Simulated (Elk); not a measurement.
Crystal: KI.

```xyz
2
Lattice="0.0000 3.5328 3.5328 3.5328 0.0000 3.5328 3.5328 3.5328 0.0000" Properties=species:S:1:pos:R:3 pbc="T T T"
I     3.5328    3.5328    3.5328
K     0.0000    0.0000    0.0000
```

Base run:

```yaml
Program: Elk 11.2.3 (patched build)
Functional: PBEsol
Potentials_or_basis: APW+lo
rgkmax: 8
k_mesh: 7 × 7 × 7
Occupations: fermi-dirac, width 0.05 eV
Spin: no spin polarisation
```

Its results: band gap on the k mesh 3.83 eV, direct.

Task: The run is repeated on the same cell with these changes: functional from PBEsol to PBE. What comes out?

Result: Band gap on the k mesh 3.98 eV, direct.

Caveats: spin-orbit coupling is left out, which moves the levels of the heavy elements; some core charge leaks from the spheres.

Wall-clock times with 2 atoms in the input: PBEsol band structure, 17 s; PBE band structure, 18 s. They ran on 2 threads of Arm Neoverse V1. This isn't a like-for-like benchmark. The hosts were shared with other jobs.
